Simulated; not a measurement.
**Ga2AsP under changes of volume**

One of the cells (21.461 Å³/atom); the others are scaled copies at fixed shape and fractional positions:

```
As Ga P
1.0
     1.96511    1.13456    6.41726
    -1.96511    1.13456    6.41726
     0.00000   -2.26911    6.41726
As Ga P
1 2 1
Cartesian
  0.0000 0.0000 16.8466
  0.0000 0.0000 9.5779
  0.0000 0.0000 0.0471
  0.0000 0.0000 7.2190
```

The cell comes from a database or a generator and needn't be the stable form of this composition.

* Program: an electronic-structure code
* Functional: PBEsol
* Potentials or basis: all-electron LAPW, scalar-relativistic
* Cutoff: 299 eV (chosen from the basis error)
* Basis error allowed: 0.002 eV/atom
* k mesh: 8 × 8 × 8
* Occupations: fermi-dirac, width 0.05 eV
* Spin: no spin polarisation

```tsv
volume (Å³/atom)	energy over the lowest point (meV/atom)	pressure (GPa)	gap on the mesh (eV)	largest force (eV/Å)
20.174	?	?	?	?
20.603	6.46	2.9	1.18	0.056
21.032	0.97	1.2	1.06	0.039
21.461	0.00	-0.4	0.93	0.023
21.890	3.05	-1.8	0.79	0.009
22.320	9.67	-3.1	0.65	0.007
22.749	19.50	-4.2	0.51	0.019
```

Q: What does the run at 20.174 Å³/atom give?

A: Energy over the lowest point 16.94 meV/atom; pressure 4.9 GPa; gap on the mesh 1.20 eV; largest force 0.075 eV/Å.

Worked out: A Birch-Murnaghan fit of order 3 (a polynomial in V^(-2/3)) to the other rows has its minimum at 21.34 Å³/atom with B0 = V·E''(V) = 77 GPa and B' = 4.7 at fixed shape and positions, which overstates the stiffness. It gives 17.00 meV/atom at 20.174 Å³/atom, against the run's 16.94, and -dE/dV = 5.0 GPa, against 4.9. A parabola through the other rows of the gap, of slope -5.42 eV per unit of ln V there, extrapolates to 1.30 eV, against the run's 1.20.

Energies are extrapolated to zero smearing.

A mesh can miss the band edges. Spin-orbit coupling on As, Ga is left out.

Timing: 7 timed runs behind this (PBEsol single point; inputs of 4 atoms) took 65 to 75 s of wall time each (median 71 s), on 2 threads of Arm Neoverse V2. Launch command: `dft run input.yaml --threads 2 --pin off --max-ram 6144MiB --backend cpu --events-out ev --progress --plain --runs-dir out`. The hosts were shared with other jobs. The program was a development build.
